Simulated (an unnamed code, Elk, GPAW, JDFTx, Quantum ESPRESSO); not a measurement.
**One calculation of GaAs, 5 ways**

```xyz
2
Lattice="0.0000 2.8268 2.8268 2.8268 0.0000 2.8268 2.8268 2.8268 0.0000" Properties=species:S:1:pos:R:3 pbc="T T T"
As    4.2403    4.2403    4.2403
Ga    0.0000    0.0000    0.0000
```

Alike in all runs: task equation of state; functional PBEsol; k mesh 8 × 8 × 8; occupations fermi-dirac, width 0.05 eV; no spin polarisation; no spin-orbit coupling.

```csv
program and potentials,plane-wave cutoff (eV),notes,equilibrium volume (Å³/atom),bulk modulus (GPa)
"GPAW, PAW data sets generated for this functional",600,-,22.99,70.6
"Elk, all-electron APW+lo, large basis",-,-,?,?
"unnamed code, all-electron LAPW, scalar-relativistic",-,-,22.65,68.9
"Quantum ESPRESSO, PseudoDojo 0.4.1 SR PBEsol standard",1143,-,22.68,68.9
"JDFTx, PseudoDojo-SR-PBEsol-0.4.1-standard",1143,-,22.68,68.9
```

Question: Estimate from the other rows what the run with Elk, all-electron APW+lo, large basis gave.

Answer: Equilibrium volume 22.66 Å³/atom; bulk modulus 68.9 GPa. The other rows, which needn't bracket it: equilibrium volume 22.65 to 22.99; bulk modulus 68.9 to 70.6.

The unnamed code was a development build. The version of Quantum ESPRESSO was 7.5.
